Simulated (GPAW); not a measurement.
Runs of GPAW 26.7.0 on HfPbO3. It takes space group Pm-3m (No. 221, cubic). Conventional cell: a = 4.155 Å, b = 4.155 Å, c = 4.155 Å, α = 90.00°, β = 90.00°, γ = 90.00°. Around Pb (site symmetry m-3m) lie 12 O at 2.94 Å. Around Hf (site symmetry m-3m) lie 6 O at 2.08 Å. Around O (site symmetry 4/mmm) lie 2 Hf at 2.08 Å. The cell comes from a database or a generator and needn't be the stable form of this composition.

```csv
task,level,potentials or basis,U,k mesh,band path,band points,gap on the mesh (eV),pressure (GPa)
band structure,PBEsol+U,"PAW data sets generated in the run's folder for this functional, pw",Hf d U = 1 eV,7 × 7 × 7,"GXMGRX,MR",100,2.59,-2.9
band structure,PBEsol+U,"PAW data sets generated in the run's folder for this functional, pw",Hf d U = 8 eV,7 × 7 × 7,"GXMGRX,MR",100,-,(a)
band structure,LDA,"the program's PAW data sets (release 1.2.1) made for this functional, pw",-,5 × 5 × 5,"GXMGRX,MR",80,-,-9.1
band structure,PBEsol+U,"PAW data sets generated in the run's folder for this functional, pw",Hf d U = 2 eV,7 × 7 × 7,"GXMGRX,MR",100,(b),-1.6
```

Alike in all rows: no spin polarisation; cell as given; cutoff (eV) 800; smearing fermi-dirac 0.05 eV.

Problem. Estimate the missing entries.

Solution. (a) 6.7; (b) 2.58.

Caveats: spin-orbit coupling is left out, which as a rule narrows the gap of such compounds by several tenths of an eV (some runs); the mesh misses the band edges, which the band path finds closer together (some runs).

A k mesh can miss the band edges, and the runs leave out spin-orbit coupling on Hf, Pb.

Not every run made on this cell is shown here.

Wall time of the runs with 5 atoms in the input: LDA band structure, 3.4 min on one thread of Arm Neoverse V1; PBEsol+U band structure (3 runs), 3.7 to 3.9 min each on one thread of Arm Neoverse V2. Each time covers all that its run computed. The hosts were shared, so the times are rough.
